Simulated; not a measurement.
# Ni, Ni26 defect cell: relaxing cell and atoms, single point and relaxing the atoms, part 1 of 2

The task, for Ni, Ni26 defect cell: 4 runs in a chain (relaxing cell and atoms, single point and relaxing the atoms).

Method: DFT PBE, scalar-relativistic, plane waves, PAW.

**Measured values to compare with.**

From “Multiple origins of extra electron diffractions in fcc metals”, 2023, arxiv:2311.10326, for a bulk crystal of Ni at 300 K: lattice constant a 3.524 Å.

The results are compared with them further down.

### Step 1. Starting point

Symmetry: Fm-3m, No. 225, cubic system. Conventional cell: a = 3.520 Å, b = 3.520 Å, c = 3.520 Å, α = 90.00°, β = 90.00°, γ = 90.00°. Ni (site symmetry m-3m) has 12 Ni at 2.49 Å as nearest neighbours.

Coordinates:

```xyz
1
Lattice="0.0000 1.7600 1.7600 1.7600 0.0000 1.7600 1.7600 1.7600 0.0000" Properties=species:S:1:pos:R:3 pbc="T T T"
Ni    0.0000    0.0000    0.0000
```

### Step 2. Relaxing cell and atoms: Ni, moments +

input.yaml reads:

```yaml
crystal:
  lattice:
    - [0.0, 1.76, 1.76]
    - [1.76, 0.0, 1.76]
    - [1.76, 1.76, 0.0]
  atoms:
    - { symbol: Ni, position: [0.0, 0.0, 0.0], spin: 0.65 }
magnetization:
  spin_polarized: true
scf:
  occupations: { method: methfessel_paxton, width: 0.1 }
output:
  forces: true
  stress: true
  eigenvalues: true
  populations: true
hamiltonian:
  xc: pbe
kpoints:
  mp_grid: { grid: [18, 18, 18] }
relax:
  f_tol: 0.005
  adjacent_minimum: "off"
  cell: { stress_tol: 0.02 }
```

Launch:

```console
$ dft run input.yaml --threads 8 --pin off --max-ram 24576MiB --backend cpu --events-out ev --progress --plain --runs-dir out
```

The log of the run, shortened:

```text
Warning: RAYON_NUM_THREADS=8 ignored (pool sized by the plan → 8); use --threads N
[...]
Pseudopotentials: kind: paw
Pseudopotential: Ni, paw, valence charge 18, recommended cutoff 420 eV (normal), Ni.paw
Functional definition: PBE
[...]
Crystal: 1 atoms, lattice volume = 10.904 Å³
Basis set: ecut = 420 eV, 181 PW (Γ), exchange–correlation on 36×36×36 points (8 copies of the dense FFT grid, shifted against one another)
Bands: 14, of which v1, the nominal top of the filled ones, is band 9 counted from 1 (8 counted from 0)
Symmetry: 48 space group operations
Space group: Fm-3m (ITA 225), of the structure as read, at distance tolerance 2.2e-5 Å
Magnetic group: BNS 225.116 (UNI 1618), of the structure as read, at distance tolerance 2.2e-5 Å
k-points: 195 of 5832
[...]
Starting moments: Σ|m| = 0.65 μB on 1 of 1 site
[...]
SCF iter   1: F=—  HF=-5838.980879 eV  |F-HF|=—  |Δ(HF+E_count)|=         —  Δρ=7.72e-2 (↑2.34e-2 ↓7.72e-2)  dr2=6.58e-1  dr2_m=7.54e-2  M=0.699 μB ∫|m|=0.744 μB  β_m=0.30  ethr=3.10e-3  ⟨swp⟩=5.3  Hψ=28918  notcnv=0
[...]
iteration 10: the input's own smearing fills from here on; a Gaussian of 0.1 eV has filled iterations ahead of it
[...]
relax step   1: F+E_penalty+E_count = -5839.72213735 eV  Δ(F+E_penalty+E_count) = +0.000e0 eV  max|allowed force component| = 0.000e0 eV/Å  Δτ_max = 0.0000 Å  P = -0.470 GPa  Ω = 10.904 Å³  (14 SCF iters, dr2 threshold 1.00e-7 eV, accepted)
[...]
Magnetization: 0.6200 μB (9.3100 up, 8.6900 down)
Absolute magnetization: 0.7130 μB (∫|ρ↑−ρ↓|, with the PAW one-centre terms)
Spin contamination: 0.0069 ħ² per cell (⟨S²⟩ above its minimum at these occupations)
Per-site moments (μB) at R_I (Å): [(0.6591319423913254, 1.025908420680939)]
Free energy (F): -5839.722178 eV
[...]
E sigma→0 (E₀):  -5839.722314 eV
Entropy (-TS):   0.000545 eV (0.545 meV/atom)
Fermi energy:    18.198102 eV
[...]
--- Forces (eV/Å), atoms counted from 1 ---
  atom   1  Ni    -0.00000000     0.00000000     0.00000000
[...]
--- Stress (GPa, compression-positive) ---
        0.001774      -0.000000      -0.000000
       -0.000000       0.001774      -0.000000
       -0.000000      -0.000000       0.001774
  P = ⅓ Tr σ = 0.0018 GPa (0.018 kbar)
--- Band table (eV; the first three rows and the last of 390) ---
  k-point 0 ↑: bands = ["-85.4789", "-45.7361", "-45.7361", "-45.7361", "9.0625", "15.7279", "15.7279", "15.7279", "16.9303", "16.9303", "41.6788", "45.6543", "45.6543", "45.6543"]
[...]
--- Relaxed structure (3 steps of the walk, 3 accepted, 1 SCFs on fresh bases) ---
  F+E_penalty+E_count = -5839.72217802 eV   max|allowed force component| = 0.000e0 eV/Å   (the final SCF, on the basis selected at the relaxed cell)
  cell:  # Å, volume = 10.8777 Å³
    - [3.6438876364154695e-34, 1.7586104270057532, 1.7586104270057532]
    - [1.7586104270057532, 5.729805562382102e-34, 1.7586104270057532]
    - [1.7586104270057532, 1.7586104270057532, 5.111295070498389e-34]
  atoms:
    - { symbol: Ni, position: [0.0, 0.0, 0.0] }
--- Löwdin populations: 1 site ---
  site symbol       q [e]    m [muB]
     0     Ni     17.7788     0.6502
  spilling = 0.012286 (of n_electrons = 18.000000)
```

Wall time 8.9 s (8 threads of Intel Xeon at 2.50GHz (Skylake/Cascade Lake), shared host); peak memory 0.4 GiB.

Step by step:

```
step  E - E(step 1) (eV/cell)  largest force component (eV/Å)  pressure (GPa)  volume (Å³)
   1                   0.0000                          0.0000           -0.47        10.90
   2                   0.0000                          0.0000           -0.24        10.89
   3                   0.0000                          0.0000            0.00        10.88
   4                   0.0000                          0.0000            0.00        10.88
```

Step 1 is the start. Step 4 repeats the geometry before it on a plane-wave basis chosen anew for that cell, so its energy need not be comparable with the rows above.

Lengths and angles in the start's conventional setting:

|  | before | after | change |
| --- | --- | --- | --- |
| a (Å) | 3.520 | 3.517 | -0.1 % |
| b (Å) | 3.520 | 3.517 | -0.1 % |
| c (Å) | 3.520 | 3.517 | -0.1 % |
| volume (Å³/atom) | 10.90 | 10.88 | -0.2 % |
| shortest distance (Å) | 2.489 | 2.487 | -0.1 % |
| space group (0.01 Å) | Fm-3m | Fm-3m | same |

The run keeps the 48 symmetry operations of the start, so it could not have lowered the symmetry.

Site by site:

```csv
atom,moment in the atom's sphere (μB),Löwdin electrons
Ni1,0.66,17.78
```

The Löwdin counts miss 0.22 of the 18 electrons, which the atomic orbitals do not span, so they are no charges.

### Step 3. Single point

It takes the final geometry of step 2: a supercell is built.

input.yaml reads:

```yaml
crystal:
  lattice:
    - [0.0, 5.275831281, 5.275831281]
    - [5.275831281, 0.0, 5.275831281]
    - [5.275831281, 5.275831281, 0.0]
  atoms:
    - { symbol: Ni, position: [0.0, 0.0, 0.0], spin: 0.65 }
    - { symbol: Ni, position: [0.0, 0.0, 0.3333333333], spin: 0.65 }
    - { symbol: Ni, position: [0.0, 0.0, 0.6666666667], spin: 0.65 }
    - { symbol: Ni, position: [0.0, 0.3333333333, 0.0], spin: 0.65 }
    - { symbol: Ni, position: [0.0, 0.3333333333, 0.3333333333], spin: 0.65 }
    - { symbol: Ni, position: [0.0, 0.3333333333, 0.6666666667], spin: 0.65 }
    - { symbol: Ni, position: [0.0, 0.6666666667, 0.0], spin: 0.65 }
    - { symbol: Ni, position: [0.0, 0.6666666667, 0.3333333333], spin: 0.65 }
    - { symbol: Ni, position: [0.0, 0.6666666667, 0.6666666667], spin: 0.65 }
    - { symbol: Ni, position: [0.3333333333, 0.0, 0.0], spin: 0.65 }
    - { symbol: Ni, position: [0.3333333333, 0.0, 0.3333333333], spin: 0.65 }
    - { symbol: Ni, position: [0.3333333333, 0.0, 0.6666666667], spin: 0.65 }
    - { symbol: Ni, position: [0.3333333333, 0.3333333333, 0.0], spin: 0.65 }
    - { symbol: Ni, position: [0.3333333333, 0.3333333333, 0.3333333333], spin: 0.65 }
    - { symbol: Ni, position: [0.3333333333, 0.3333333333, 0.6666666667], spin: 0.65 }
    - { symbol: Ni, position: [0.3333333333, 0.6666666667, 0.0], spin: 0.65 }
    - { symbol: Ni, position: [0.3333333333, 0.6666666667, 0.3333333333], spin: 0.65 }
    - { symbol: Ni, position: [0.3333333333, 0.6666666667, 0.6666666667], spin: 0.65 }
    - { symbol: Ni, position: [0.6666666667, 0.0, 0.0], spin: 0.65 }
    - { symbol: Ni, position: [0.6666666667, 0.0, 0.3333333333], spin: 0.65 }
    - { symbol: Ni, position: [0.6666666667, 0.0, 0.6666666667], spin: 0.65 }
    - { symbol: Ni, position: [0.6666666667, 0.3333333333, 0.0], spin: 0.65 }
    - { symbol: Ni, position: [0.6666666667, 0.3333333333, 0.3333333333], spin: 0.65 }
    - { symbol: Ni, position: [0.6666666667, 0.3333333333, 0.6666666667], spin: 0.65 }
    - { symbol: Ni, position: [0.6666666667, 0.6666666667, 0.0], spin: 0.65 }
    - { symbol: Ni, position: [0.6666666667, 0.6666666667, 0.3333333333], spin: 0.65 }
    - { symbol: Ni, position: [0.6666666667, 0.6666666667, 0.6666666667], spin: 0.65 }
magnetization:
  spin_polarized: true
scf:
  occupations: { method: methfessel_paxton, width: 0.1 }
output:
  forces: true
  stress: true
  eigenvalues: true
  populations: true
hamiltonian:
  xc: pbe
kpoints:
  mp_grid: { grid: [4, 4, 4] }
```

Launch:

```console
$ dft run input.yaml --threads 8 --pin off --max-ram 24576MiB --backend cpu --events-out ev --progress --plain --runs-dir out
```

The log of the run, shortened:

```text
Warning: RAYON_NUM_THREADS=8 ignored (pool sized by the plan → 8); use --threads N
[...]
[... 3 set-up lines as earlier in the session ...]
[...]
Crystal: 27 atoms, lattice volume = 293.699 Å³
Basis set: ecut = 420 eV, 5769 PW (Γ), exchange–correlation on 100×100×100 points (8 copies of the dense FFT grid, shifted against one another)
Bands: 303, of which v1, the nominal top of the filled ones, is band 243 counted from 1 (242 counted from 0)
Symmetry: 1296 space group operations
Space group: Fm-3m (ITA 225), of the structure as read, at distance tolerance 6.6e-5 Å
Magnetic group: BNS 225.116 (UNI 1618), of the structure as read, at distance tolerance 6.6e-5 Å
k-points: 8 of 64
[...]
Starting moments: Σ|m| = 17.55 μB on 27 of 27 sites
[...]
--- Löwdin populations: 27 sites ---
  site symbol       q [e]    m [muB]
     0     Ni     17.7782     0.7358
     1     Ni     17.7782     0.7358
     2     Ni     17.7782     0.7358
     3     Ni     17.7782     0.7358
     4     Ni     17.7782     0.7358
     5     Ni     17.7782     0.7358
     6     Ni     17.7782     0.7358
     7     Ni     17.7782     0.7358
     8     Ni     17.7782     0.7358
     9     Ni     17.7782     0.7358
    10     Ni     17.7782     0.7358
    11     Ni     17.7782     0.7358
    12     Ni     17.7782     0.7358
    13     Ni     17.7782     0.7358
    14     Ni     17.7782     0.7358
    15     Ni     17.7782     0.7358
    16     Ni     17.7782     0.7358
    17     Ni     17.7782     0.7358
    18     Ni     17.7782     0.7358
    19     Ni     17.7782     0.7358
    20     Ni     17.7782     0.7358
    21     Ni     17.7782     0.7358
    22     Ni     17.7782     0.7358
    23     Ni     17.7782     0.7358
    24     Ni     17.7782     0.7358
    25     Ni     17.7782     0.7358
    26     Ni     17.7782     0.7358
  spilling = 0.012320 (of n_electrons = 486.000000)
```

Run time: 64 s. Hardware: 8 threads of Intel Xeon at 2.50GHz (Skylake/Cascade Lake), shared host; peak memory 3.5 GiB.

Per atom:

```csv
atom,moment in the atom's sphere (μB),Löwdin electrons
Ni1,0.74,17.78
Ni2,0.74,17.78
Ni3,0.74,17.78
Ni4,0.74,17.78
Ni5,0.74,17.78
Ni6,0.74,17.78
Ni7,0.74,17.78
Ni8,0.74,17.78
Ni9,0.74,17.78
Ni10,0.74,17.78
Ni11,0.74,17.78
Ni12,0.74,17.78
Ni13,0.74,17.78
Ni14,0.74,17.78
Ni15,0.74,17.78
Ni16,0.74,17.78
Ni17,0.74,17.78
Ni18,0.74,17.78
Ni19,0.74,17.78
Ni20,0.74,17.78
Ni21,0.74,17.78
Ni22,0.74,17.78
Ni23,0.74,17.78
Ni24,0.74,17.78
Ni25,0.74,17.78
Ni26,0.74,17.78
Ni27,0.74,17.78
```

The Löwdin counts miss 5.99 of the 486 electrons, which the atomic orbitals do not span, so they are no charges.

### Step 4. Relaxing the atoms: Ni26 defect cell

It takes the final geometry of step 3: 1 atom is removed.

Edit input.yaml of step 3 so:

```diff
@@ -6,3 +6,2 @@
   atoms:
-    - { symbol: Ni, position: [0.0, 0.0, 0.0], spin: 0.65 }
     - { symbol: Ni, position: [0.0, 0.0, 0.3333333333], spin: 0.65 }
@@ -39,3 +38,3 @@
   forces: true
-  stress: true
+  stress: false
   eigenvalues: true
@@ -46 +45,4 @@
   mp_grid: { grid: [4, 4, 4] }
+relax:
+  f_tol: 0.02
+  adjacent_minimum: "off"
```

Launch:

```console
$ dft run input.yaml --threads 8 --pin off --max-ram 24576MiB --backend cpu --events-out ev --progress --plain --runs-dir out
```

The log of the run, shortened:

```text
Warning: RAYON_NUM_THREADS=8 ignored (pool sized by the plan → 8); use --threads N
[...]
[... 3 set-up lines as earlier in the session ...]
[...]
Crystal: 26 atoms, lattice volume = 293.699 Å³
Basis set: ecut = 420 eV, 5769 PW (Γ), exchange–correlation on 100×100×100 points (8 copies of the dense FFT grid, shifted against one another)
Bands: 291, of which v1, the nominal top of the filled ones, is band 234 counted from 1 (233 counted from 0)
[... 2 set-up lines as earlier in the session ...]
Magnetic group: BNS 225.116 (UNI 1618), of the structure as read, at distance tolerance 6.6e-5 Å
k-points: 8 of 64
[...]
Starting moments: Σ|m| = 16.9 μB on 26 of 26 sites
[...]
--- Löwdin populations: 26 sites ---
  site symbol       q [e]    m [muB]
     0     Ni     17.7736     0.7578
     1     Ni     17.7736     0.7578
     2     Ni     17.7736     0.7578
     3     Ni     17.7854     0.7041
     4     Ni     17.7736     0.7578
     5     Ni     17.7736     0.7578
     6     Ni     17.7736     0.7578
     7     Ni     17.7854     0.7041
     8     Ni     17.7736     0.7578
     9     Ni     17.7854     0.7041
    10     Ni     17.7736     0.7578
    11     Ni     17.7854     0.7041
    12     Ni     17.7854     0.7041
    13     Ni     17.7896     0.7383
    14     Ni     17.7736     0.7578
    15     Ni     17.7896     0.7383
    16     Ni     17.7896     0.7383
    17     Ni     17.7736     0.7578
    18     Ni     17.7736     0.7578
    19     Ni     17.7854     0.7041
    20     Ni     17.7736     0.7578
    21     Ni     17.7896     0.7383
    22     Ni     17.7896     0.7383
    23     Ni     17.7854     0.7041
    24     Ni     17.7896     0.7383
    25     Ni     17.7854     0.7041
  spilling = 0.012172 (of n_electrons = 468.000000)
```

Run time: 2.6 min. Hardware: 8 threads of Intel Xeon at 2.50GHz (Skylake/Cascade Lake), shared host; peak memory 3.3 GiB.

Step by step:

| step | E - E(step 1) (eV/cell) | largest force component (eV/Å) |
| --- | --- | --- |
| 1 | 0.0000 | 0.1971 |
| 2 | -0.0271 | 0.1388 |
| 3 | -0.0529 | 0.0038 |
| 4 | -0.0529 | 0.0038 |

Step 1 is the start.

Per atom:

```csv
atom,moment in the atom's sphere (μB),Löwdin electrons
Ni1,0.77,17.77
Ni2,0.77,17.77
Ni3,0.77,17.77
Ni4,0.72,17.79
Ni5,0.77,17.77
Ni6,0.77,17.77
Ni7,0.77,17.77
Ni8,0.72,17.79
Ni9,0.77,17.77
Ni10,0.72,17.79
Ni11,0.77,17.77
Ni12,0.72,17.79
Ni13,0.72,17.79
Ni14,0.75,17.79
Ni15,0.77,17.77
Ni16,0.75,17.79
Ni17,0.75,17.79
Ni18,0.77,17.77
Ni19,0.77,17.77
Ni20,0.72,17.79
Ni21,0.77,17.77
Ni22,0.75,17.79
Ni23,0.75,17.79
Ni24,0.72,17.79
Ni25,0.75,17.79
Ni26,0.72,17.79
```

The Löwdin counts miss 5.70 of the 468 electrons, which the atomic orbitals do not span, so they are no charges.

(Continued in part 2 of 2.)
